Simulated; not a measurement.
# Charge transition levels of the Ge on the Ga site in GaN, term by term

Theory: DFT PBE, scalar-relativistic, plane waves, PAW. Run with 420 eV cutoff, 2×2×2 k-mesh, shifted by half a step, Gaussian smearing of 0.01 eV, collinear spin in charge 0 alone.

Host crystal, relaxed:

```xyz
4
Lattice="3.2184 0.0000 0.0000 -1.6092 2.7872 0.0000 0.0000 0.0000 5.2432" Properties=species:S:1:pos:R:3 pbc="T T T"
Ga    1.6092    0.9291    2.6170
Ga    0.0000    1.8581    5.2386
N     1.6092    0.9291    4.5923
N     0.0000    1.8581    1.9707
```

The Ge on the Ga site was set at (0.667, 0.333, 0.499) of the host cell, in a supercell of 48 sites (564 Å³), relaxed at fixed cell in each charge q. The host's Kohn–Sham gap is 1.71 eV and its static dielectric constant 10.9 (mean). For each charge: the supercell's free energy over the neutral one with q electrons exchanged at the valence band top, F(q) − F(0) + qE_v; the image-charge term; and the term that aligns the potential far from the defect with the host's.

```csv
q,F(q) − F(0) + qE_v (eV),image charge (eV),alignment (eV)
+1,-2.976,0.227,0.029
0,0.000,0.000,0.000
-1,3.063,0.227,-0.225
```

**Question.** Add the terms and find the levels between neighbouring charges, ε(q/q′) = [A(q′) − A(q)]/(q − q′), with and without the two corrections.

**Answer.** A(q): -2.720 eV for +1, 0.000 eV for 0, 3.065 eV for -1.
| level | corrected (eV over E_v) | uncorrected (eV) |
| --- | --- | --- |
| (+1/0) | 2.72 | 2.98 |
| (0/-1) | 3.06 | 3.06 |

As a check, a point charge in a simple cubic cell of this volume has q²αe²/(2εL) = 0.227 q² eV (e² = 14.40 eV Å, α = 2.837, L = 8.26 Å); the shape of the real cell and the anisotropy of ε can change it somewhat. The term grows as q², so it pushes donor levels down and acceptor levels up.

**Question.** Which of these charges is lowest with the Fermi level at the valence band top, at mid-gap and at the conduction band bottom?

**Answer.** The line A(q) + qE_F that lies lowest gives the charge: +1 at E_F = 0.00 eV, +1 at E_F = 0.86 eV, +1 at E_F = 1.71 eV. (+1/0) and (0/-1) fall outside this Kohn–Sham gap, so the change of charge isn't reached within it; the real gap is usually wider and may hold a localised level, while a level that comes from a carrier in the host's bands only marks the band edge and moves with it. In charge 0 the cell has partly filled levels, from a carrier spread over the host's bands, a defect level that the small cell broadens into a band, or a degenerate defect level that the symmetric start can't split, so the levels beside it are doubtful. In charge 0 the extra carrier may sit in the host's bands, sampled away from their edge; a term of -1.01 eV would put the level beside it at that edge (it also undoes corrections that don't apply to a spread carrier) and isn't included above. In charge -1 the extra carrier may sit in the host's bands, sampled away from their edge; a term of -2.34 eV would put the level beside it at that edge (it also undoes corrections that don't apply to a spread carrier) and isn't included above. Charges beyond those computed could lie lower near the band edges.

**Question.** The neutral defect forms at 2.17 eV with atoms taken from and returned to the elements. What are the formation energies at those three Fermi levels, and what share of sites would hold the defect at 1200 K with E_F at mid-gap, if the host still stood at that temperature?

**Answer.** E_f = E_f(0) + A(q) + qE_F = -0.55, 0.30, 1.16 eV. In the dilute limit the share is exp(−E_f/k_BT) = exp(−0.305/0.1034) = 0.052, leaving out degeneracy and vibrational entropy. A negative value marks a Fermi level that can't be reached at these chemical potentials: the defect would form first and pull it back. Both elements stand at their elemental potentials, a limit that the host or competing compounds often put out of reach. The small cell and the narrow Kohn–Sham gap leave errors of tenths of an eV or more, which change the share by orders of magnitude.

Time and hardware: 7 of the runs behind this (inputs of 2 to 48 atoms) took 1.4 s to 2.8 min of wall time each (median 28 s), on 1 to 4 threads of Arm Neoverse V1 (where recorded). For example: PBE single point, 13 s on 4 threads; PBE relaxation (3 runs), 47 s to 2.8 min each on 4 threads. Launch command of the longest: `dft run input.yaml --threads 4 --pin off --max-ram 6144MiB --backend cpu --events-out ev --progress --plain --runs-dir out`. Each time covers all that its run computed. Some machines were shared with other jobs. The program was a development build.
